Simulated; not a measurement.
Property card for YTl

Computed with DFT PBE, scalar-relativistic, plane waves, PAW.

Plane waves to 420 eV, a k mesh through Γ of 12×12×12 on the computed 2-atom cell and Gaussian smearing (0.10 eV); no spin polarisation.

The structure is relaxed at this level of theory with its symmetry kept. Whether it is the stable form of this composition wasn't checked.

Space group Pm-3m (No. 221). a = 3.803 Å, b = 3.803 Å, c = 3.803 Å, α = 90.00°, β = 90.00°, γ = 90.00°
| atom | site | symmetry | x | y | z |
| --- | --- | --- | --- | --- | --- |
| Y | 1b | m-3m | 0.5000 | 0.5000 | 0.5000 |
| Tl | 1a | m-3m | 0.0000 | 0.0000 | 0.0000 |

Task: Formation energy from the elements' standard states (uncorrected)?

Result: -0.379 eV/atom.

Task: Density of states at the Fermi level?

Result: 1.49 states/eV per cell.

Task: Löwdin character within 0.5 eV of the Fermi level?

Result: Y 4d 69 %, Tl 6p 21 %.

Task: Bader charges (e)?

Result: Y (1 in the cell) 1.32, Tl (1 in the cell) -1.32.

Spin-orbit coupling is left out, which matters for the bands of heavy elements.

Time and hardware: 3 timed runs behind this (inputs of 2 atoms) took 7.2 to 20 s of wall time each, on one thread of Arm Neoverse V1 (where recorded). Of these: PBE single point, 20 s. Some hosts were shared, and the program was a development build.
